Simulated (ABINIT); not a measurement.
LaH3:

```
La H
1.0
     0.00000    2.78648    2.78648
     2.78648    0.00000    2.78648
     2.78648    2.78648    0.00000
La H
1 3
Direct
  0.00000 0.00000 0.00000
  0.25000 0.25000 0.25000
  0.75000 0.75000 0.75000
  0.50000 0.50000 0.50000
```

The cell comes from a database or a generator and needn't be the stable form of this composition.

| Property | Result |
| --- | --- |
| Program | ABINIT 10.8.3 (patched build) |
| Task | single point |
| Functional | PBE |
| Potentials or basis | JTH PAW PBE v2.0 |
| Cutoff | 680 eV |
| k mesh | 8 × 8 × 8 |
| Occupations | fermi-dirac, width 0.05 eV |
| Spin | no spin polarisation |

On this cell: pressure 0.1 GPa; largest force zero by symmetry; band gap on the k mesh none (metal or under the smearing width).

The same run follows on a disturbed copy (atoms moved at random, drawn with an rms of 0.05 Å):

```xyz
4
Lattice="0.0000 2.7865 2.7865 2.7865 0.0000 2.7865 2.7865 2.7865 0.0000" Properties=species:S:1:pos:R:3 pbc="T T T"
La    0.0235    0.0031   -0.0053
H     1.4146    1.3314    1.3821
H     4.2329    4.1593    4.1895
H     2.7955    2.8049    2.8094
```

Question: What does the disturbed cell give?

Answer: The energy (extrapolated to zero smearing) moves by +2.5 meV/atom; pressure 0.2 GPa; largest force 0.202 eV/Å; band gap on the k mesh none (metal or under the smearing width).

Forces in eV/Å, atoms in the order of the input:
```
La   0.058 -0.181 -0.009
H    0.002  0.197  0.044
H   -0.095  0.066 -0.020
H    0.036 -0.082 -0.015
```

Stress tensor (GPa, compression positive):
```
0.16 0.10 0.22
0.10 0.12 0.16
0.22 0.16 0.18
```

Time and hardware: of two timed runs behind this (PBE single point; inputs of 4 atoms), the shorter took 25 s of wall time and the longer 3.3 min, on one thread of Intel Xeon Platinum 8488C (Sapphire Rapids). Launch command: `abinit run.abi > log 2>&1`. The hosts were shared with other jobs, which can slow a run.
